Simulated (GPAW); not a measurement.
Crystal: PtSe2 (Sudovikovite).

```
CELL_PARAMETERS angstrom
3.72400 0.00000 0.00000
-1.86200 3.22508 0.00000
0.00000 0.00000 5.06200
ATOMIC_POSITIONS crystal
Pt 0.00000 0.00000 0.00000
Se 0.66667 0.33333 0.75000
Se 0.33333 0.66667 0.25000
```

* Program: GPAW 26.7.0
* Task: relaxation of cell and atoms
* Functional: PBEsol
* Dispersion: D3
* Potentials or basis: PAW data sets generated in the run's folder for this functional
* Cutoff: 600 eV
* Basis: pw
* k mesh: 7 × 7 × 5
* Occupations: fermi-dirac, width 0.05 eV
* Spin: no spin polarisation

At the start: pressure -0.3 GPa; volume 20.27 Å³/atom.

Problem. Where does the relaxation end?

Solution. Over 11 steps the energy falls by 36.1 meV/atom and the volume is 18.76 Å³/atom (-7.4 %); space group P-3m1 (No. 164, to 0.05 Å).

Step by step:
```
step  energy change (eV)  largest force (eV/Å)  pressure (GPa)  volume (Å³)
   1              0.0000                0.4367           -0.32        60.80
   2             -0.0060                0.3738           -0.70        60.76
   3             -0.0396                0.1346           -3.22        60.00
   4             -0.0499                0.2392           -3.27        59.39
   5             -0.0726                0.4206           -1.57        57.14
   6             -0.0824                0.2716           -0.39        56.78
   7             -0.0906                0.0150            1.29        56.35
   8             -0.0938                0.0252            1.55        56.20
   9             -0.1053                0.1039            1.35        55.97
  10             -0.1078                0.0564            0.56        56.12
  11             -0.1082                0.0125            0.07        56.27
```

Final structure:
```yaml
crystal:
  lattice:
    - [3.75610, 0.00000, 0.00000]
    - [-1.87805, 3.25288, 0.00000]
    - [0.00000, 0.00000, 4.60560]
  atoms:
    - { symbol: Pt, position: [0.00000, 0.00000, 0.00000] }
    - { symbol: Se, position: [0.66667, 0.33333, 0.72756] }
    - { symbol: Se, position: [0.33333, 0.66667, 0.27244] }
```

Caveat: the real-space grid changes only in steps as the cell moves; pairwise dispersion overbinds metals, which lowers pressure and volume.

Run time: the PBEsol+D3 cell relaxation behind this (3 atoms in its input) took 4.9 min (wall time) on one thread of Arm Neoverse V2. The host was shared with other jobs, which can slow a run.
